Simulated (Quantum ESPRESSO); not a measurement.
Crystal: ZrS.

```
Zr S
1.0
     0.00000    2.62500    2.62500
     2.62500    0.00000    2.62500
     2.62500    2.62500    0.00000
Zr S
1 1
Direct
  0.00000 0.00000 0.00000
  0.50000 0.50000 0.50000
```

Base run:

```yaml
Program: Quantum ESPRESSO 7.5
Functional: PBE
Potentials_or_basis: SG15 PBE 1.2
Cutoff: 898 eV
Density_cutoff: 3592 eV
k_mesh: 6 × 6 × 6
Occupations: fermi-dirac, width 0.05 eV
Spin: no spin polarisation
```

Its results: band gap on the k mesh none (metal or under the smearing width); pressure -1.0 GPa.

**Question.** The run is repeated on the same cell with these changes: k mesh from 6 × 6 × 6 to 5 × 5 × 5. What comes out?

**Answer.** Band gap on the k mesh none (metal or under the smearing width); pressure -1.9 GPa.

Caveats: some runs use coarse meshes.

Cost: of two timed runs behind this (PBE single point; inputs of 2 atoms), the shorter took 3.6 s of wall time and the longer 3.8 s, on 2 to 4 MPI ranks of Arm Neoverse V1 or Arm Neoverse V2. The hosts were shared with other jobs.
